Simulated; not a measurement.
HfRu: zone-centre modes

These are results of DFT PBEsol, scalar-relativistic, plane waves, PAW, not measurements. Settings: 420 eV plane-wave cutoff, Γ-centred 14×14×14 mesh, Fermi-Dirac smearing of 0.15 eV. No spin polarisation. Phonons by linear response, acoustic sum rule imposed.

The cell, relaxed at this level:
```xyz
2
Lattice="3.2090 0.0000 0.0000 0.0000 3.2090 0.0000 0.0000 0.0000 3.2090" Properties=species:S:1:pos:R:3 pbc="T T T"
Hf    0.0000    0.0000    0.0000
Ru    1.6045    1.6045    1.6045
```

In a metal, frequencies and elastic constants depend on the k mesh and the smearing, soft modes and shear constants most. Spin–orbit coupling is left out, which can shift energies with elements as heavy as these.

Optical modes at Γ; i marks an imaginary frequency:
```csv
frequency (cm⁻¹),degeneracy
170,3
```

All 3 optical modes at Γ are real: no displacement of atoms at fixed cell lowers the energy to second order. Strains and modes at other wave vectors aren't tested by this run.

Cost: a run of the PBEsol phonon calculation behind this took 67 s of wall time on one thread of Arm Neoverse V2, with a peak memory of 0.98 GiB. The host was shared, and the program was a development build.
